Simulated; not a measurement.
**Stress against strain in AlN**

```yaml
crystal:
  lattice:
    - [0.00000, 1.97800, 1.97800]
    - [1.97800, 0.00000, 1.97800]
    - [1.97800, 1.97800, 0.00000]
  atoms:
    - { symbol: Al, position: [0.00000, 0.00000, 0.00000] }
    - { symbol: N, position: [0.50000, 0.50000, 0.50000] }
```

Atom numbers follow the list: Al1, N2.

The conventional cell has a = 3.956 Å, b = 3.956 Å, c = 3.956 Å, α = 90.00°, β = 90.00°, γ = 90.00°. Al (atom 1) is surrounded by 6 N at 1.98 Å. N (atom 2) is surrounded by 6 Al at 1.98 Å.

The geometry is COD entry 1523095, unchecked; take it as a test cell.

Level of theory: DFT, PBE, all-electron LAPW, scalar-relativistic.

Sampling and basis: a Γ-centred 10×10×10 k mesh, Fermi–Dirac smearing of 0.02 eV, basis error target 1 meV/atom, no spin polarisation.

The strain is applied along the Cartesian axes of the cell as listed (the other components stay zero). Fractional coordinates are held (clamped ions).

σ is the change of stress from the unstrained cell, whose pressure is 25.5 GPa (positive in compression); in σ tension is positive, so slopes are stress–strain coefficients at that pressure.

Only quantities that a quadratic follows smoothly over the whole series are listed; rougher ones are left out.

```
εxx = εyy  σzz (GPa)  σxx (GPa)
  -0.0300     -13.23     -29.83
  -0.0200      -8.65     -18.75
  -0.0100      -4.24      -8.85
   0.0000       0.00       0.00
   0.0100       4.08       7.88
   0.0300      11.78      21.12
```

Task: Fit the series and read off the stiffness at zero strain.

Result: Least-squares fits y = p0 + p1 x + p2 x² to the rows give σzz (GPa): p1 = 417, p2 = -810; σxx (GPa): p1 = 847, p2 = -4800. So 2 C12 = 417 GPa and C11 + C12 = 847 GPa.

Task: One run, at εxx = εyy = 0.0200, is withheld. Predict its row.

Result: The fits give 8.01, 15.02; the run gave 8.01, 14.90.

Time and hardware: 7 timed runs behind this (inputs of 2 atoms) took 5.7 to 8.1 s of wall time each (median 7.7 s), on one thread of Intel Xeon 6975P-C (Granite Rapids) or Intel Xeon Platinum 8488C (Sapphire Rapids), where recorded. Launch command of the longest: `dft run input.yaml --threads 1 --pin off --max-ram 3072MiB --backend cpu --events-out ev --progress --plain --runs-dir out`. Some hosts were shared, so the times are rough. The program was a development build.
